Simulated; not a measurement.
AgO

```yaml
crystal:
  lattice:
    - [0.00000, 2.40800, 2.40800]
    - [2.40800, 0.00000, 2.40800]
    - [2.40800, 2.40800, 0.00000]
  atoms:
    - { symbol: Ag, position: [0.00000, 0.00000, 0.00000] }
    - { symbol: O, position: [0.75000, 0.75000, 0.75000] }
```

Atoms are numbered in the order listed.

The conventional cell has a = 4.816 Å, b = 4.816 Å, c = 4.816 Å, α = 90.00°, β = 90.00°, γ = 90.00°. Around Ag (atom 1) lie 4 O at 2.09 Å. O (atom 2) has 4 Ag at 2.09 Å as nearest neighbours.

The cell comes from COD entry 7109246, which wasn't checked; take it as a given geometry.

All numbers are computed: DFT, PBEsol, all-electron LAPW, scalar-relativistic; DFT, PBEsol, PAW with the program's default frozen-core files, scalar-relativistic.

For LAPW: a Γ-centred 9×9×9 k mesh, Fermi–Dirac smearing of 0.02 eV, basis error target 0.5 meV/atom, no spin polarisation. PAW takes a cutoff of 420 eV at this cell (files made with PBE, cores remade for this functional). The runs share mesh, smearing and spin set-up. Values come from LAPW unless marked.

| Property | Result |
| --- | --- |
| Pressure at this cell | 10.97 GPa |
| Bader charges (from the PAW run) | Ag1 +0.86, O2 -0.86 e |
| Löwdin charges (with 0.15 e of the cell spilling out of the atomic basis, so their sizes and signs hang on that basis) | Ag1 1.02, O2 -0.87 e |
| Volume per atom | 94.2 bohr³ |

Question: Band gap: what does the calculation give?

Answer: none: with an odd electron count and no spin polarisation the bands can't all be full, a metal in this set-up (spin order or a larger cell could open a gap).

Question: Give the computed value. Density of states at the Fermi level (0.2 eV bin).

Answer: 2.27 states/eV per cell.

Cost: of two timed runs behind this (inputs of 2 atoms), the shorter took 15 s of wall time and the longer 16 s, on one thread of Intel Xeon 6975P-C (Granite Rapids). Launch command: `dft run input.yaml --threads 1 --pin off --max-ram 3072MiB --backend cpu --events-out ev --progress --plain --runs-dir out`. The hosts were shared, and the program was a development build.
